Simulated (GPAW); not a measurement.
# AlNi (Pm-3m) in GPAW: notebook

The runs below take AlNi through single point, relaxation of cell and atoms, with LDA, PBEsol.

Everything below comes from runs of GPAW 26.7.0. Logs are shortened: lines on timing, memory, paths and dates and some standing lists are left out, and cuts for length are marked. The log counts tension as positive stress, the text compression.

**1. Starting point**

The structure is cubic, space group Pm-3m (No. 221). The conventional cell has a = 2.881 Å, b = 2.881 Å, c = 2.881 Å, α = 90.00°, β = 90.00°, γ = 90.00°. Ni (site symmetry m-3m) has 8 Al at 2.50 Å as nearest neighbours. Al (site symmetry m-3m) has 8 Ni at 2.50 Å as nearest neighbours.

**2. Single point, LDA, collinear spin, ferromagnetic start**

Input file run.py:

```python
from ase.dft.bandgap import bandgap
from ase.io import write
from ase.spacegroup import crystal
from ase.units import GPa
from gpaw import GPAW, PW

# Ni 1b
# Al 1a
atoms = crystal(['Ni', 'Al'],
                basis=[[0.5, 0.5, 0.5],
                       [0.0, 0.0, 0.0]],
                spacegroup=221, setting=1,  # Pm-3m
                cellpar=[2.881, 2.881, 2.881, 90.0, 90.0, 90.0],
                primitive_cell=True)
atoms.set_initial_magnetic_moments([2.0, 0.0])

calc = GPAW(mode=PW(400),
            xc='LDA',
            kpts={'size': (7, 7, 7), 'gamma': True},
            occupations={'name': 'fermi-dirac', 'width': 0.05},
            nbands=20,
            maxiter=120,
            txt='gpaw.txt')
atoms.calc = calc
energy = atoms.get_potential_energy()
forces = atoms.get_forces()
stress = atoms.get_stress()
calc.write('gs.gpw')
write('result.traj', atoms)
print(f'Energy: {energy:.6f} eV')
print('Forces (eV/A):')
print(forces.round(4))
print('Stress (GPa):', (stress / GPa).round(3))
print('Moments:', calc.get_magnetic_moments().round(3))
print('Fermi level:', round(calc.get_fermi_level(), 4), 'eV')
print(f'Gap: {bandgap(calc)[0]:.4f} eV, direct: {bandgap(calc, direct=True)[0]:.4f} eV')
```

Potentials or basis: the program's PAW data sets (release 1.2.1) made for this functional, pw.

Command:

```
OMP_NUM_THREADS=1 python run.py
```

gpaw.txt:

```text
__  _  _
 | _ |_)|_||  |
 |__||  | ||/\| - 26.7.0

Input parameters:
  mode=PW(ecut=400.0),
  kpts=MonkhorstPack(size=(7, 7, 7), gamma=True),
  maxiter=120,
  nbands=20,
  occupations=Occupations(name='fermi-dirac', width=0.05),
  xc=XC(name='LDA')

Diagonalizing LCAO Hamiltonian
Converting LCAO to pw mode
   .------.
  /|      |
 * |      |
 | | Ni   |
 | .------.
 |/      /
 Al-----*

Atoms  # Å, Bohr magnetons
|   | symbol |        x |        y |        z |    initial magnetic moments |
|---|--------|----------|----------|----------|-----------------------------|
| 0 |     Ni | 1.440500 | 1.440500 | 1.440500 | ( 0.0000,  0.0000,  2.0000) |
| 1 |     Al | 0.000000 | 0.000000 | 0.000000 | ( 0.0000,  0.0000,  0.0000) |

Unit cell  # Å
| periodic |        x |        y |        z |  lengths |    angles |
|----------|----------|----------|----------|----------|-----------|
|      yes | 2.881000 | 0.000000 | 0.000000 | 2.881000 | 90.000000 |
|      yes | 0.000000 | 2.881000 | 0.000000 | 2.881000 | 90.000000 |
|      yes | 0.000000 | 0.000000 | 2.881000 | 2.881000 | 90.000000 |

Number of symmetries: 48
Symmetry operations  # r_c * U_cc + t_c -> r_c
|    | kind |            matrix            |
|----|------|------------------------------|
|  0 |  E   |  1, 0, 0,  0, 1, 0,  0, 0, 1 |
|  1 |  σ   |  1, 0, 0,  0, 1, 0,  0, 0,-1 |
|  2 |  σ   |  1, 0, 0,  0, 0, 1,  0, 1, 0 |
|  3 |  C4  |  1, 0, 0,  0, 0, 1,  0,-1, 0 |
|  4 |  C4  |  1, 0, 0,  0, 0,-1,  0, 1, 0 |
|  5 |  σ   |  1, 0, 0,  0, 0,-1,  0,-1, 0 |
|  6 |  σ   |  1, 0, 0,  0,-1, 0,  0, 0, 1 |
|  7 |  C2  |  1, 0, 0,  0,-1, 0,  0, 0,-1 |
|  8 |  σ   |  0, 1, 0,  1, 0, 0,  0, 0, 1 |
|  9 |  C2  |  0, 1, 0,  1, 0, 0,  0, 0,-1 |
| 10 |  C3  |  0, 1, 0,  0, 0, 1,  1, 0, 0 |
| 11 |  S6  |  0, 1, 0,  0, 0, 1, -1, 0, 0 |
| 12 |  S6  |  0, 1, 0,  0, 0,-1,  1, 0, 0 |
| 13 |  C3  |  0, 1, 0,  0, 0,-1, -1, 0, 0 |
| 14 |  C4  |  0, 1, 0, -1, 0, 0,  0, 0, 1 |
| 15 |  S4  |  0, 1, 0, -1, 0, 0,  0, 0,-1 |
| 16 |  C3  |  0, 0, 1,  1, 0, 0,  0, 1, 0 |
| 17 |  S6  |  0, 0, 1,  1, 0, 0,  0,-1, 0 |
| 18 |  σ   |  0, 0, 1,  0, 1, 0,  1, 0, 0 |
| 19 |  C4  |  0, 0, 1,  0, 1, 0, -1, 0, 0 |
| 20 |  C2  |  0, 0, 1,  0,-1, 0,  1, 0, 0 |
| 21 |  S4  |  0, 0, 1,  0,-1, 0, -1, 0, 0 |
| 22 |  S6  |  0, 0, 1, -1, 0, 0,  0, 1, 0 |
| 23 |  C3  |  0, 0, 1, -1, 0, 0,  0,-1, 0 |
| 24 |  S6  |  0, 0,-1,  1, 0, 0,  0, 1, 0 |
| 25 |  C3  |  0, 0,-1,  1, 0, 0,  0,-1, 0 |
| 26 |  C4  |  0, 0,-1,  0, 1, 0,  1, 0, 0 |
| 27 |  σ   |  0, 0,-1,  0, 1, 0, -1, 0, 0 |
| 28 |  S4  |  0, 0,-1,  0,-1, 0,  1, 0, 0 |
| 29 |  C2  |  0, 0,-1,  0,-1, 0, -1, 0, 0 |
| 30 |  C3  |  0, 0,-1, -1, 0, 0,  0, 1, 0 |
| 31 |  S6  |  0, 0,-1, -1, 0, 0,  0,-1, 0 |
| 32 |  C4  |  0,-1, 0,  1, 0, 0,  0, 0, 1 |
| 33 |  S4  |  0,-1, 0,  1, 0, 0,  0, 0,-1 |
| 34 |  S6  |  0,-1, 0,  0, 0, 1,  1, 0, 0 |
| 35 |  C3  |  0,-1, 0,  0, 0, 1, -1, 0, 0 |
| 36 |  C3  |  0,-1, 0,  0, 0,-1,  1, 0, 0 |
| 37 |  S6  |  0,-1, 0,  0, 0,-1, -1, 0, 0 |
| 38 |  σ   |  0,-1, 0, -1, 0, 0,  0, 0, 1 |
| 39 |  C2  |  0,-1, 0, -1, 0, 0,  0, 0,-1 |
| 40 |  σ   | -1, 0, 0,  0, 1, 0,  0, 0, 1 |
| 41 |  C2  | -1, 0, 0,  0, 1, 0,  0, 0,-1 |
| 42 |  C2  | -1, 0, 0,  0, 0, 1,  0, 1, 0 |
| 43 |  S4  | -1, 0, 0,  0, 0, 1,  0,-1, 0 |
| 44 |  S4  | -1, 0, 0,  0, 0,-1,  0, 1, 0 |
| 45 |  C2  | -1, 0, 0,  0, 0,-1,  0,-1, 0 |
| 46 |  C2  | -1, 0, 0,  0,-1, 0,  0, 0, 1 |
| 47 |  i   | -1, 0, 0,  0,-1, 0,  0, 0,-1 |

BZ-sampling:
  Number of BZ points: 343
  Number of IBZ points: 20

  Monkhorst-Pack size: [7, 7, 7]
  Monkhorst-Pack shift: [0, 0, 0]

K-points  # in reciprocal-cell coordinates
|     |                                coordinates |     weight |
|-----|--------------------------------------------|------------|
|   0 | (  0.00000000,   0.00000000,   0.00000000) | 0.00291545 |
|   1 | (  0.14285714,   0.00000000,   0.00000000) | 0.01749271 |
|   2 | (  0.14285714,   0.14285714,   0.00000000) | 0.03498542 |
|   3 | (  0.14285714,   0.14285714,   0.14285714) | 0.02332362 |
|   4 | (  0.28571429,   0.00000000,   0.00000000) | 0.01749271 |
|   5 | (  0.28571429,   0.14285714,   0.00000000) | 0.06997085 |
|   6 | (  0.28571429,   0.14285714,   0.14285714) | 0.06997085 |
|   7 | (  0.28571429,   0.28571429,   0.00000000) | 0.03498542 |
|   8 | (  0.28571429,   0.28571429,   0.14285714) | 0.06997085 |
|   9 | (  0.28571429,   0.28571429,   0.28571429) | 0.02332362 |
| ... |                                            |            |
|  19 | (  0.42857143,   0.42857143,   0.42857143) | 0.02332362 |

Plane wave coefficients: 461
Cutoff: 400.0 eV

Spin-components: 2 (collinear spins)
Bands:           20
Projectors:      11
Spin-degeneracy: 1
Datatype:        complex128

Parallelization:
  kpt:    1
  domain: 1
  band:   1

Density:
  Valence electrons: 19.0
  Components: 2
  Grid points: [14 14 14]
  Charge: 0.0  # |e|

Potential:
  Grid points: [14 14 14]

species:
  Ni:
    name:    Nickel
    Z:       28.0
    valence: 16
    core:    12
    charge:  0.0  # [|e|]
    compensation charges:
      type: gauss
      rc: 0.36  # [Å]
      lmax: 2
    cutoffs:
      filter: 2.14  # [Å]
      core: 1.98  # [Å]
    projectors
    | kind |    occ | energy [eV] | rcut [Å] |
    |------|--------|-------------|----------|
    |   4s |  2.000 |      -5.858 |    1.164 |
    |   3p |  6.000 |     -71.266 |    1.207 |
    |   4p |  0.000 |      -1.338 |    1.207 |
    |   3d |  8.000 |      -9.141 |    1.138 |
    |    s |        |      21.353 |    1.164 |
    |    d |        |      18.071 |    1.138 |

    Using partial waves for Ni as LCAO basis

  Al:
    name:    Aluminium
    Z:       13.0
    valence: 3
    core:    10
    charge:  0.0  # [|e|]
    compensation charges:
      type: gauss
      rc: 0.34  # [Å]
      lmax: 2
    cutoffs:
      filter: 1.91  # [Å]
      core: 2.36  # [Å]
    projectors
    | kind |    occ | energy [eV] | rcut [Å] |
    |------|--------|-------------|----------|
    |   3s |  2.000 |      -7.830 |    1.085 |
    |   3p |  1.000 |      -2.783 |    1.085 |
    |    s |        |      19.382 |    1.085 |
    |    p |        |      24.428 |    1.085 |
    |    d |        |       0.000 |    1.085 |

    Using partial waves for Al as LCAO basis

Reference energy: -47879.017177  # eV

eigensolver:
  PPCG
  Converge bands: occupied
  niter=2

density mixing:
  MSR1-Mixer
  Pratt-step length: 0.05
  Maximum mixing coefficient: 0.75
  Old densities: 10
  SVD Regularization: 0.005
  Good broyden scale: 1.0
  Trust region scale: 1.0
  Backstep threshold: 4.0
  History deletion threshold: 6.0
  Fourier metric: weight=20.0, sigma=0.015

occupation numbers:
  Fermi-Dirac:
    width: 0.0500  # eV

poisson solver:
  ecut: 3200.0  # eV

xc functional:
  name: None

convergence criteria:
- Maximum [total energy] change in last 3 cyles: 0.0005 eV / valence electron
- Maximum integral of absolute [dens]ity change: 0.0001 electrons / valence electron
- Maximum integral of absolute [eigenst]ate change: 4e-08 eV^2 / valence electron
maximum number of iterations: 120

SCF iterations
|iter     | |      energy | eigst |  dens |  magmom |
|---------|-|-------------|-------|-------|---------|
|iter:   1| |  -13.574563 | +0.26 |       |  +2.0044|
|iter:   2| |  -13.466897 | -2.54 | -0.83 |  +1.9116|
|iter:   3| |  -13.818869 | -3.06 | -0.89 |  +1.2322|
|iter:   4| |  -14.127334 | -1.92 | -1.03 |  +0.3433|
|iter:   5| |  -13.965337 | -2.49 | -1.27 |  +0.0606|
|iter:   6| |  -13.968830 | -4.37 | -1.83 |  -0.0116|
|iter:   7| |  -13.969849c| -4.49 | -2.09 |  -0.0294|
|iter:   8| |  -13.970037c| -5.45 | -2.58 |  -0.0100|
|iter:   9| |  -13.970062c| -6.37 | -3.07 |  -0.0020|
|iter:  10| |  -13.970063c| -8.42c| -3.96 |  -0.0009|
|iter:  11| |  -13.970063c| -7.78c| -4.31c|  -0.0000|

Converged in 11 steps
Energy contributions relative to reference atoms: (reference = -47879.017177)

Energy contributions:
  Kinetic:          10.881197
  Coulomb:          -6.239655
  Zero:              0.107710
  External:          0.000000
  Xc:              -18.716044
  Entropy:          -0.006543
  Spinorbit:         0.000000
  ----------------------------
  Free energy:     -13.973335
  Extrapolated:    -13.970063

dipole moment: (-4.947376, -4.947376, -4.947376)  # |e|*Ang

Total magnetic moment: (0.000000, 0.000000, -0.000001)

Local magnetic moments
|        x |        y |         z |
|----------|----------|-----------|
| 0.000000 | 0.000000 |  0.000018 |  # Ni   0
| 0.000000 | 0.000000 | -0.000005 |  # Al   1

Fermi level: 8.886
Eigenvalues  # (at kpt = [0.000, 0.000, 0.000])
| band index |      eig [eV] | occ [0-1] |      eig [eV] | occ [0-1] |
|------------|---------------|-----------|---------------|-----------|
|          0 |       -54.599 |     1.000 |       -54.599 |     1.000 |
|          1 |       -54.599 |     1.000 |       -54.599 |     1.000 |
|          2 |       -54.599 |     1.000 |       -54.599 |     1.000 |
|          3 |        -2.438 |     1.000 |        -2.438 |     1.000 |
|          4 |         5.459 |     1.000 |         5.459 |     1.000 |
|          5 |         5.459 |     1.000 |         5.459 |     1.000 |
[... 9 lines left out ...]
|         15 |        29.551 |     0.000 |        29.551 |     0.000 |
|         16 |        29.551 |     0.000 |        29.551 |     0.000 |
|        ... |               |           |               |           |
|         19 |        32.496 |     0.000 |        33.144 |     0.000 |

No gap
No difference between direct/indirect transitions

Forces  # eV/Ang
|       x |       y |       z |
|---------|---------|---------|
| 0.00000 | 0.00000 | 0.00000 |  # Ni   0
| 0.00000 | 0.00000 | 0.00000 |  # Al   1

Stress tensor  # eV/Ang^3
|        x |        y |        z |
|----------|----------|----------|
| 0.056982 | 0.000000 | 0.000000 |
| 0.000000 | 0.056982 | 0.000000 |
| 0.000000 | 0.000000 | 0.056982 |

# Writing to gs.gpw (mode='')
```

It took 5.5 s on 1 thread of Intel Xeon 6975P-C (Granite Rapids), shared host; peak memory 0.13 GiB.

These settings aren't checked as converged: the numbers below hold their error.

What came out:

| Quantity | Value |
| --- | --- |
| Free energy | -13.9733 eV |
| Pressure | -9.1 GPa |
| Band gap on the k mesh | none (metal or under the smearing width) |
| Net moment | 0.00 μB per cell |

Caveat: the cutoff is short for stress and forces, so pressures can be off by a GPa or more; the starting moments collapsed, and a magnetic state may lie lower; the stock nickel data set gives pressures a few GPa off other programs.

**3. Single point, LDA, collinear spin, ferromagnetic start**

run.py: that of step 2 with these lines changed.

```diff
@@ -1,4 +1,3 @@
 from ase.dft.bandgap import bandgap
-from ase.io import write
-from ase.spacegroup import crystal
+from ase.io import read, write
 from ase.units import GPa
@@ -6,13 +5,6 @@
 
-# Ni 1b
-# Al 1a
-atoms = crystal(['Ni', 'Al'],
-                basis=[[0.5, 0.5, 0.5],
-                       [0.0, 0.0, 0.0]],
-                spacegroup=221, setting=1,  # Pm-3m
-                cellpar=[2.881, 2.881, 2.881, 90.0, 90.0, 90.0],
-                primitive_cell=True)
+atoms = read('POSCAR')
 atoms.set_initial_magnetic_moments([2.0, 0.0])
 
-calc = GPAW(mode=PW(400),
+calc = GPAW(mode=PW(450),
             xc='LDA',
```

Input file POSCAR:

```
AlNi
1.0
    2.8810000000      0.0000000000      0.0000000000
    0.0000000000      2.8810000000      0.0000000000
    0.0000000000      0.0000000000      2.8810000000
Ni Al
1 1
Direct
    0.5000000000      0.5000000000      0.5000000000
    0.0000000000      0.0000000000      0.0000000000
```

Potentials or basis: the program's PAW data sets (release 1.2.1) made for this functional, pw.

Command:

```
OMP_NUM_THREADS=1 python run.py
```

It took 10 s on 1 thread of Arm Neoverse V1, shared host; peak memory 0.13 GiB.

The run converged. Its results:

```yaml
Free_energy: -13.9997 eV
Pressure: -8.4 GPa
Band_gap_on_the_k_mesh: none (metal or under the smearing width)
Net_moment: 0.00 μB per cell
```

Levels at points of the mesh, in eV from the Fermi level:
Spin up:
```
           k point  band 5  band 6  band 7  band 8  band 9  band 10  band 11  band 12  band 13  band 14
(0.00, 0.00, 0.00)   -3.42   -3.42   -1.69   -1.69   -1.69     5.25     5.25     5.25     8.13     8.13
```
Spin down:
| k point | band 6 | band 7 | band 8 | band 9 | band 10 | band 11 | band 12 | band 13 |
| --- | --- | --- | --- | --- | --- | --- | --- | --- |
| (0.00, 0.00, 0.00) | -3.42 | -1.69 | -1.69 | -1.69 | 5.25 | 5.25 | 5.25 | 8.13 |

Caveat: the cutoff is short for stress and forces, so pressures can be off by a GPa or more; the starting moments collapsed, and a magnetic state may lie lower; the stock nickel data set gives pressures a few GPa off other programs.

**4. Relaxation of cell and atoms, PBEsol, collinear spin, ferromagnetic start**

Input file run.py:

```python
from ase import Atoms
from ase.filters import FrechetCellFilter
from ase.io import write
from ase.optimize import BFGS
from gpaw import GPAW, PW, setup_paths

setup_paths.insert(0, '.')

atoms = Atoms(['Ni', 'Al'],
              cell=[[2.881, 0.0, 0.0],
                    [0.0, 2.881, 0.0],
                    [0.0, 0.0, 2.881]],
              scaled_positions=[[0.5, 0.5, 0.5],
                                [0.0, 0.0, 0.0]],
              pbc=True)
atoms.set_initial_magnetic_moments([1.0, 0.0])

calc = GPAW(mode=PW(600),
            xc='PBEsol',
            kpts={'size': (9, 9, 9), 'gamma': True},
            occupations={'name': 'fermi-dirac', 'width': 0.05},
            nbands=20,
            convergence={'density': 1e-05, 'forces': 0.0001},
            maxiter=150,
            txt='gpaw.txt')
atoms.calc = calc
opt = BFGS(FrechetCellFilter(atoms), trajectory='relax.traj', logfile='-')
done = opt.run(fmax=0.02, steps=60)
calc.write('gs.gpw')
write('result.traj', atoms)
print('Converged:', done)
print('Cell:', atoms.cell.cellpar().round(4))
print('Volume:', round(atoms.get_volume(), 4))
print(atoms.get_scaled_positions().round(5))
```

Potentials or basis: PAW data sets generated in the run's folder for this functional, pw.

Command:

```
gpaw-setup -f PBEsol Al Ni
OMP_NUM_THREADS=1 python run.py
```

It took 83 s on 1 thread of Arm Neoverse V1, shared host; peak memory 0.21 GiB.

It converged, with:

```
Free energy                            : -13.3804 eV
Relaxed volume                         : 11.80 Å³/atom
Relaxed cell                           : a = 2.868 Å, b = 2.868 Å, c = 2.868 Å, α = 90.00°, β = 90.00°, γ = 90.00°
Space group after relaxing (to 0.05 Å) : Pm-3m (No. 221)
Energy gained by relaxing              : 1.1 meV/atom
Ionic steps                            : 3
Pressure after relaxing                : 0.0 GPa
Band gap on the k mesh                 : none (metal or under the smearing width)
Net moment                             : 0.00 μB per cell
```

Step by step:
```tsv
step	energy change (eV)	largest force (eV/Å)	pressure (GPa)	volume (Å³)
1	0.0000	0.0000	-2.27	23.91
2	-0.0011	0.0000	-1.66	23.83
3	-0.0023	0.0000	0.03	23.59
```

Final structure:
```
CELL_PARAMETERS angstrom
2.86811 0.00000 0.00000
0.00000 2.86811 0.00000
0.00000 0.00000 2.86811
ATOMIC_POSITIONS crystal
Ni 0.50000 0.50000 0.50000
Al 0.00000 0.00000 0.00000
```

Levels at points of the mesh, in eV from the Fermi level:
Spin up:
```tsv
k point	band 7	band 8	band 9	band 10	band 11	band 12
(0.00, 0.00, 0.00)	-1.58	-1.58	-1.58	5.48	5.48	5.48
```
Spin down:
```tsv
k point	band 6	band 7	band 8	band 9	band 10	band 11	band 12	band 13
(0.00, 0.00, 0.00)	-3.36	-1.58	-1.58	-1.58	5.48	5.48	5.48	8.24
```

Caveat: each step starts from the last one's moments, so a moment once lost doesn't come back; the stock nickel data set gives pressures a few GPa off other programs; the real-space grid changes only in steps as the cell moves.
